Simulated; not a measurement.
TiSeS:

```
Se Ti S
1.0
     3.48827    0.00000    0.00000
    -1.74413    3.02093    0.00000
     0.00000    0.00000    6.18189
Se Ti S
1 1 1
Direct
  0.66667 0.33333 0.24321
  0.33333 0.66667 0.98598
  0.00000 0.00000 0.77081
```

The cell comes from a database or a generator and needn't be the stable form of this composition.

Base run:

```yaml
Program: an electronic-structure code
Functional: LDA
Potentials_or_basis: built-in PAW
Cutoff: 420 eV
Density_cutoff: 1680 eV
k_mesh: 7 × 7 × 4
Occupations: fermi-dirac, width 0.05 eV
Spin: no spin polarisation
```

Its results: band gap on the k mesh none (metal or under the smearing width); pressure -5.2 GPa; largest force 0.300 eV/Å.

The run is repeated on the same cell with these changes: functional from LDA to PBEsol; k mesh from 7 × 7 × 4 to 8 × 8 × 4. What comes out?

Band gap on the k mesh none (metal or under the smearing width); pressure -2.8 GPa; largest force 0.158 eV/Å.

Several settings changed at once, so the effect can't be laid on one alone.

Caveats: the PAW data sets come from PBE, with cores solved anew for the run's functional, which leaves a small shift of forces and pressure; this functional lacks dispersion, which binds the layers, so the pressure and a relaxed spacing across them are unreliable (some runs); the density of states is complete only up to the lowest level of the last band computed (some runs).

Not every run made on this cell is shown here.

Cost: of two timed runs behind this (inputs of 3 atoms), the shorter took 6.2 s of wall time and the longer 11 s, on 1 to 2 threads of Arm Neoverse V2 or Intel Xeon at 2.3 GHz. For example: LDA band structure, 11 s on one thread. Launch command of the longer: `dft run input.yaml --threads 1 --pin off --max-ram 3584MiB --backend cpu --events-out ev --progress --plain --runs-dir out`. The hosts were shared with other jobs. The program was a development build.
